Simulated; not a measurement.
# LiMnAs

Computed with an electronic-structure code (plane waves, PAW, 420 eV cutoff): PBE with spin–orbit coupling, two-component spinors, Γ-centred 8×8×6 mesh, 0.05 eV Gaussian smearing; PAW files: the program's generated set soft_2.

```yaml
crystal:
  lattice:
    - [4.13977, 0.00000, 0.00000]
    - [0.00000, 4.13977, 0.00000]
    - [0.00000, 0.00000, 6.04638]
  atoms:
    - { symbol: Li, position: [0.00000, 0.00000, 0.50000] }
    - { symbol: Li, position: [0.50000, 0.50000, 0.50000] }
    - { symbol: Mn, position: [0.00000, 0.00000, 0.00000] }
    - { symbol: Mn, position: [0.50000, 0.50000, 0.00000] }
    - { symbol: As, position: [0.00000, 0.50000, 0.77103] }
    - { symbol: As, position: [0.50000, 0.00000, 0.22897] }
```

The chain of runs began from a cell as deposited in COD, expanded in volume.

Magnetic state: ferromagnetic, site spin moments Mn 3.07 μB, along [001] (Cartesian), which lowers the symmetry.

The run above is the reference. The same cell was run again with other input settings; several of them aren't fit for production, so the rows show the settings' effect and aren't properties of the material.

```tsv
keys changed	outcome	ΔE (meV/atom)	P (GPa)	gap on the mesh (eV)	cell moment (μB)	largest force component (eV/Å)	SCF iterations	rough core-seconds	new warnings
none (reference)	converged	0.0	0.0	metal	6.90	0.000	–	–	–
kpoints.mp_grid.grid: [8, 8, 6] → [3, 3, 2]	converged	-3.3	-0.3	metal	6.80	0.079	14	40	–
hamiltonian.xc: "pbe" → "r2scan"	converged	–	5.3	metal	8.59	0.885	19	500	cutoff below recommended
scf.mixing.algorithm: "anderson"; scf.mixing.beta: 0.9; scf.algorithm: "density_mixing"	converged	0.0	0.0	metal	6.90	0.000	27	500	–
```

ΔE is the energy with the smearing extrapolated to zero. It is left out where the change alters the Hamiltonian or the spin treatment. The varied runs start from atomic densities (corrected by the program's trained start where that serves), with the default search for lower states unless a row changes it, while the reference went on from a saved state, so a magnet may end in another state whatever the setting.

Task: What happens with these changes: hamiltonian.hubbard: {"sites": [{"species": "Mn", "l": "d", "u_eff": 1.0}], "double_counting": "fll"}?

Result: outcome converged, P (GPa) 4.5, gap on the mesh (eV) metal, cell moment (μB) 8.06, largest force component (eV/Å) 0.714, SCF iterations 17, rough core-seconds 500, new warnings filled band counts differ across k points.

1 further run (cut off, refused for memory, with changed atoms or starts, or in doubt) is left out.

Of the reference: Site moments are of spin, integrated over Gaussian weights of 0.5 Å, which gives about a tenth less on f atoms than spheres do. No antiparallel order was tried. The relaxed cell is 8 % smaller in volume than the cell of this structure in the Crystallography Open Database (18.71 Å³/atom, 1981).

Hardware for the timed runs behind this: 4 threads of Intel Xeon Platinum 8175M (Skylake/Cascade Lake). The hosts were shared, and the program was a development build.
